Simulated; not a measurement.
## AlCu: the effect of functional

The system is AlCu.

```
Cu Al
1.0
     3.03695    0.00000    0.00000
     0.00000    3.03695    0.00000
     0.00000    0.00000    3.03695
Cu Al
1 1
Cartesian
  1.5185 1.5185 1.5185
  0.0000 0.0000 0.0000
```

The cell comes from a database or a generator and needn't be the stable form of this composition.

The cell isn't the ideal one: volume scaled by 1.04.

Alike in all runs:

* Program: an electronic-structure code
* Task: single point
* Potentials or basis: all-electron LAPW, scalar-relativistic
* Cutoff: 225 eV (chosen from the basis error)
* Basis error allowed: 0.001 eV/atom
* k mesh: 9 × 9 × 9
* Occupations: fermi-dirac, width 0.05 eV
* Spin: no spin polarisation

**Question.** One run gave: pressure -11.8 GPa. Which functional did it use?
A. PBEsol
B. LDA
C. r2SCAN

**Answer.** B.

```tsv
functional	pressure (GPa)
LDA	-11.8
PBEsol	-8.4
r2SCAN	-8.7
```

Runs at the PBE level aren't shown here.

Wall time of the runs with 2 atoms in the input: LDA single point, 7.8 s; PBEsol single point, 8.2 s; r2SCAN single point, 13 s. They ran on one thread of Intel Xeon at 2.7 GHz. This isn't a like-for-like benchmark. The hosts were shared, so the times are rough. The program was a development build.
